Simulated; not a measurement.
# Calculated with an electronic-structure code: LiTiS₂, settings compared

The input file (plane waves):

```yaml
crystal:
  lattice:
    - [3.407823, 0.0, 0.0]
    - [-1.703911, 2.951263, 0.0]
    - [0.0, 0.0, 5.698771]
  atoms:
    - { symbol: Ti, position: [0.0, 0.0, 0.0] }
    - { symbol: S, position: [0.3333, 0.6667, 0.25] }
    - { symbol: S, position: [0.6667, 0.3333, 0.75] }
    - { symbol: Li, position: [0.0, 0.0, 0.5] }
  symmetry: { tolerance: 0.0003 }
kpoints:
  mp_grid: { grid: [6, 6, 3], shift: [0, 0, 0] }
magnetization:
  spin_polarized: false
scf:
  occupations: { method: fermi_dirac }
hamiltonian:
  pseudopotentials: { kind: paw }
  xc: pbe
basis:
  ecutwfc: 420
output:
  forces: true
  stress: true
  eigenvalues: true
  write_density: true
  write_potential: true
  elf: true
  volumetric_format: npy
```

Run with:

```bash
dft run input.yaml --threads 1 --pin off --max-ram 2560MiB --backend cpu --events-out ev --progress --plain --runs-dir out
```

Origin of the cell: a database entry, scaled a little.

The smearing width isn't typed, so it takes its default of 0.1 eV.

Output of this run (shortened):

```
SCF iter   1: F=—  HF=-4514.082165 eV  Δρ=2.00e-3  dr2=2.74e-3
SCF iter   2: F=—  HF=-4514.080863 eV  Δρ=1.16e-3  dr2=1.04e-3
SCF iter   3: F=—  HF=-4514.080938 eV  Δρ=1.17e-4  dr2=6.42e-6
SCF iter   4: F=—  HF=-4514.080971 eV  Δρ=3.85e-5  dr2=1.54e-6
SCF iter   5: F=—  HF=-4514.080971 eV  Δρ=9.54e-6  dr2=1.90e-7
SCF iter   6: F=-4514.080971 eV  HF=-4514.080971 eV  Δρ=3.37e-6  dr2=9.69e-9
SCF 1 converged in 6 iterations: F = -4514.080971 eV  dr2 = 9.69e-9
SCF converged after 6 iterations
Free energy (F): -4514.080971 eV
Harris-Foulkes:  -4514.080971 eV  (|F-HF|=4.17e-9)
Internal energy: -4514.007970 eV  (E = F + TS)
E sigma→0 (E₀):  -4514.044471 eV
Entropy (-TS):   -0.073001 eV (-18.250 meV/atom)
Fermi energy:    10.205749 eV
--- Per-component energies (eV) ---
  E_band       = -238.981449
  E_kinetic    = 516.155046
  E_local      = -1416.430414  (includes V_loc(G=0)·N_el)
  E_nonlocal   = 31.014009
  E_hartree    = 569.994900
  E_xc         = -306.873838
  E_vxc        = -316.687686  (∫ρ·V_xc dr)
  E_paw        = -2269.147640  (= ΣΔE_a)
  E_vpaw       = -193.022818  (= ΣTr[D̂ρ^β])
  E_aug_tail   = 0.000161  (compensation charges beyond the density's cutoff)
  E_ewald      = -1638.720194
  E_smearing   = -0.073001  (= −TS)
  Σ components = -4514.080971   (vs F -4514.080971, Δ=0.00e0)
--- Forces (eV/Å), atoms counted from 1 ---
  atom   1  Ti     0.000000     0.000000     0.000000
  atom   2  S      0.000000    -0.000000     0.092012
  atom   3  S     -0.000000     0.000000    -0.092012
  atom   4  Li     0.000000     0.000000     0.000000
  max |Σ_I F_I| component: 1.16e-18 eV/Å
--- Stress (GPa, compression-positive) ---
        6.139399      -0.000000       0.000000
       -0.000000       6.139399      -0.000000
        0.000000       0.000000      13.811625
  P = ⅓ Tr σ = 8.6968 GPa (86.968 kbar)
```

The same input was run again with these changes:

1. `scf.mixing.algorithm` default → broyden; `scf.mixing.beta` default → 0.3; `scf.mixing.ndim` default → 16; `hamiltonian.hubbard` default → { sites: [{ species: Ti, l: d, u_eff: 5.0 }], double_counting: fll }; `kpoints.mp_grid.grid` [6, 6, 3] → [2, 2, 1]
2. `scf.occupations.width` default → 0.2
3. `hamiltonian.dispersion` default → d4; `scf.occupations.method` fermi_dirac → gaussian; `scf.occupations.width` default → 0.2
4. `scf.occupations.method` fermi_dirac → gaussian; `scf.occupations.width` default → 0.05; `hamiltonian.dispersion` default → d4

```tsv
run	end	SCF iterations	P (GPa)	max force component (eV/Å)	moment (μB)	ΔE(σ→0) (meV/atom)
base	converged	6	8.70	0.092	–	0
1	converged	14	15.54	0.106	–	–
2	converged	6	9.03	0.084	–	-3.92
3	converged	6	5.62	0.086	–	–
4	converged	6	5.50	0.097	–	–
```

Energies are compared only where functional, datasets, charge and starting cell are the same.

Not properties of the system: run 1 (too coarse or loose: `kpoints.mp_grid.grid` = [2, 2, 1]), run 2 (too coarse or loose: `scf.occupations.width` = 0.2), run 3 (too coarse or loose: `scf.occupations.width` = 0.2).

Caveats of the base run: no moments, though an odd count or open d shells may carry them; the k mesh is coarse if the cell is a metal.

Run 2: wide smearing.
Run 3: wide smearing.

Time of the base run: 1.2 s on 1 thread of Intel(R) Xeon(R) Platinum 8488C (Sapphire Rapids), on a shared host, peak memory 0.39 GiB, from the program's own first density.
